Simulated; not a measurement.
Ta2O5:

```
Ta O
1.0
     3.40078    0.00000    0.00000
    -0.00806    3.86025    0.00000
    -0.69986   -0.10829    8.18171
Ta O
2 5
Direct
  0.51129 0.99623 0.53826
  0.90726 0.00856 0.98015
  0.58029 0.00034 0.77399
  0.98289 0.98619 0.43012
  0.47247 0.00858 0.10143
  0.49368 0.49348 0.54791
  0.99212 0.50661 0.95813
```

The cell comes from a database or a generator and needn't be the stable form of this composition.

- Program: an electronic-structure code
- Task: relaxation of cell and atoms
- Functional: r2SCAN
- Potentials or basis: built-in PAW
- Cutoff: 500 eV (not typed: the program's choice for these potentials)
- k mesh: 8 × 7 × 4
- Occupations: fermi-dirac, width 0.05 eV
- Spin: no spin polarisation

At the start: volume 15.34 Å³/atom.

Q: How do energy, volume and symmetry change on relaxing?

A: It ends after 17 steps and the volume is 13.81 Å³/atom (-10.0 %); space group C2/m (No. 12, to 0.05 Å).

The path:
```csv
step,energy change (eV),largest force (eV/Å),volume (Å³)
1,0.0000,0.4809,107.41
2,-0.0847,0.1445,101.37
3,-0.1123,0.2133,99.20
4,-0.2421,0.5282,96.85
5,-0.4836,1.3807,93.42
6,-0.6420,1.8235,89.86
7,-0.8501,1.3354,95.01
8,-1.1171,0.7527,95.37
9,-1.1468,1.0853,95.22
10,-1.2064,0.2611,96.46
11,-1.2144,0.1048,96.48
12,-1.2166,0.0353,96.66
13,-1.2167,0.0072,96.62
14,-1.2181,0.0072,96.62
15,-1.2183,0.0101,96.71
16,-1.2183,0.0023,96.69
17,-1.2183,0.0022,96.69
```

Final structure:
```cif
data_structure
_symmetry_space_group_name_H-M 'P 1'
_symmetry_Int_Tables_number 1
_cell_length_a 3.8363
_cell_length_b 3.8787
_cell_length_c 6.7754
_cell_angle_alpha 90.348
_cell_angle_beta 106.450
_cell_angle_gamma 89.999
_cell_volume 96.69
loop_
_atom_site_label
_atom_site_type_symbol
_atom_site_fract_x
_atom_site_fract_y
_atom_site_fract_z
_atom_site_occupancy
Ta1 Ta 0.55979 0.97045 0.46954 1
Ta2 Ta 0.85164 0.02955 0.05332 1
O1 O 0.70573 0.00001 0.76143 1
O2 O 0.02058 0.99826 0.39111 1
O3 O 0.39085 0.00174 0.13175 1
O4 O 0.55661 0.49197 0.46313 1
O5 O 0.85480 0.50803 0.05973 1
```

Caveat: the plane-wave basis is chosen anew once the cell has moved, so the energies of steps on either side of that aren't comparable; the PAW data sets come from PBE, with cores solved anew for the run's functional, which leaves a small shift of forces and pressure.

Run time: the r2SCAN cell relaxation behind this (7 atoms in its input) took 9.3 min of wall time on 4 threads of Arm Neoverse V2, with a peak memory of 0.84 GiB. Command: `dft run input.yaml --threads 4 --pin off --max-ram 11264MiB --backend cpu --events-out ev --progress --plain --runs-dir out`. The host was shared, and the program was a development build.
